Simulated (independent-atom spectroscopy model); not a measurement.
## InCo₃SnS₂: microprobe k-ratios

Material: InCo₃SnS₂, density 7.083 g/cm³ (from a DFT-relaxed cell). Simulated microprobe data: single-scattering Monte Carlo (8000 tracks, Dirac elastic cross sections, Joy-Luo stopping), k-ratios against notional pure-element standards, absorption on the way out, no fluorescence or Coster-Kronig feeding. H to Be give no line.

Beam 20 keV at normal incidence, take-off angle 52.5°.

```
 line  mass share (%)  k-ratio  k / mass fraction  escaping fraction  mean depth (nm)
In Lα            24.2    0.220               0.91               0.84              370
Co Kα            37.3    0.371               1.00               0.94              320
Sn Lα            25.0    0.226               0.90               0.85              370
 S Kα            13.5    0.122               0.90               0.71              390
```

Run: 0.87 s of CPU time on 1 thread of Intel(R) Xeon(R) Processor @ 2.60GHz (shared host), peak memory 0.87 GiB. The time includes the standards where they had not yet been cached.
